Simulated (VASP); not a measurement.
## A VASP 6.6.1 single-point calculation on MgSe

INCAR

```
LWAVE = .FALSE.
LREAL = .FALSE.
GGA = PE
ISIF = 2
ENCUT = 520
NELM = 74
SIGMA = 0.02
NBANDS = 11
LASPH = .TRUE.
ISMEAR = -1
NSW = 0
IBRION = -1
EDIFF = 1E-7
PREC = Accurate
LCHARG = .FALSE.
```

KPOINTS

```
KPOINTS created by Atomic Simulation Environment
0
Gamma
5 5 5
0 0 0
```

POSCAR

```
Mg Se
 1.0000000000000000
     0.0000000000000000    2.9735406499518717    2.9735406499518717
     2.9735406499518717    0.0000000000000000    2.9735406499518717
     2.9735406499518717    2.9735406499518717    0.0000000000000000
 Mg  Se
   1   1
Cartesian
  0.0000000000000000  0.0000000000000000 -0.0000000000000000
  1.4867703249759356  1.4867703249759356  1.4867703249759356
```

The recommended PBE PAW datasets give the neutral cell 8 valence electrons.

Command

```
mpirun -np 1 vasp_std
```

Problem. Predict the outcome of this run.

Solution. It converged. Results: gap between bands v and c on the k mesh 2.64 eV; least direct gap on the k mesh 2.64 eV; pressure 1.1 GPa. Band v is the last that the valence electrons fill when counted band by band, and c is the next.

OSZICAR

```
N       E                     dE             d eps       ncg     rms          rms(c)
DAV:   1     0.243887350058E+02    0.24389E+02   -0.33416E+03   220   0.559E+02
DAV:   2    -0.594515325392E+01   -0.30334E+02   -0.28766E+02   287   0.933E+01
DAV:   3    -0.785212452246E+01   -0.19070E+01   -0.19036E+01   274   0.249E+01
DAV:   4    -0.786557693381E+01   -0.13452E-01   -0.13452E-01   244   0.257E+00
DAV:   5    -0.786569242995E+01   -0.11550E-03   -0.11550E-03   264   0.239E-01    0.299E+00
DAV:   6    -0.754092820879E+01    0.32476E+00   -0.68291E-01   238   0.292E+00    0.182E+00
DAV:   7    -0.750591768752E+01    0.35011E-01   -0.25594E-01   244   0.193E+00    0.102E+00
DAV:   8    -0.751143969853E+01   -0.55220E-02   -0.13955E-02   250   0.622E-01    0.356E-01
DAV:   9    -0.751122350997E+01    0.21619E-03   -0.45765E-04   238   0.104E-01    0.191E-01
DAV:  10    -0.751134456704E+01   -0.12106E-03   -0.51835E-04   244   0.961E-02    0.285E-02
DAV:  11    -0.751135426053E+01   -0.96935E-05   -0.60592E-05   241   0.305E-02    0.284E-02
DAV:  12    -0.751135589206E+01   -0.16315E-05   -0.86141E-06   253   0.124E-02    0.298E-03
DAV:  13    -0.751135592335E+01   -0.31294E-07   -0.13418E-07   247   0.200E-03
   1 F= -.75113559E+01 E0= -.75113559E+01  d E =-.557713E-11
```

On sound settings PBE gives a gap of 2.64 eV on its mesh and a pressure of 1.1 GPa for the intended cell.

Cost: the VASP run behind this (2 atoms in its input) took 7.5 s of wall time on one MPI rank of Intel Xeon Platinum 8488C. The host was shared with other jobs, which can slow a run.
